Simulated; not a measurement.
Calculated ³⁷Cl NMR of the central transition for Hg3Se2Cl2

Cell: a structure deposited in the COD, ions relaxed with PBE at fixed cell.

Space group I2_13 (No. 199); a = 9.0600 Å.

```
site  Wyckoff  site symmetry       x       y       z
  Hg      12b            2..  0.3103  0.0000  0.2500
  Se       8a            .3.  0.2778  0.2778  0.2778
  Cl       8a            .3.  0.0155  0.0155  0.0155
```

One atom of each set is listed; the run and its k-mesh use a cell of 14 atoms with edges of 7.85, 7.85, 7.85 Å.

Method: Kohn–Sham DFT, PBE, plane waves and PAW, scalar-relativistic, 420 eV cutoff, Γ-centred 5×5×5 k-points, Fermi–Dirac smearing 0.02 eV.

³⁷Cl has I = 3/2 and Q = -63.93 mb (Pyykkö 2018); at 9.4 T its Larmor frequency is ν₀ = 32.7 MHz. Only the quadrupole interaction is simulated: positions count from each site's isotropic chemical shift, and shift anisotropy, dipolar and J coupling are left out.

Question: Give C_Q, η, the quadrupolar product P_Q = |C_Q|(1 + η²/3)^½, the second-order isotropic shift and the breadth of the pattern (static powder) for each Cl site.

Answer: 

```tsv
site	first shell	C_Q (MHz)	η	P_Q (MHz)	δ_QIS (ppm)	breadth (kHz)
Cl	6 Hg at 2.88–3.42 Å	7.46	0.00	7.46	-1303	222
```

δ_QIS = −(ν_Q²/30ν₀²)[I(I+1) − 3/4](1 + η²/3) × 10⁶ ppm with ν_Q = 3|C_Q|/[2I(2I−1)]; it falls as 1/B₀² in ppm, and the breadth as 1/B₀ in kHz.

An axis of threefold or higher order runs through Cl, so V_zz lies along it and η is zero.

Without spin–orbit coupling the gradients at and beside Hg can be off by some per cent, at some sites by more.

Run time: the run behind this (14 atoms in its input) needed 3.7 min of wall time on one thread of Arm Neoverse V2. The command was `dft run input.yaml --threads 1 --pin off --max-ram 2560MiB --backend cpu --events-out ev --progress --plain --runs-dir out`. The host was shared, and the program was a development build.
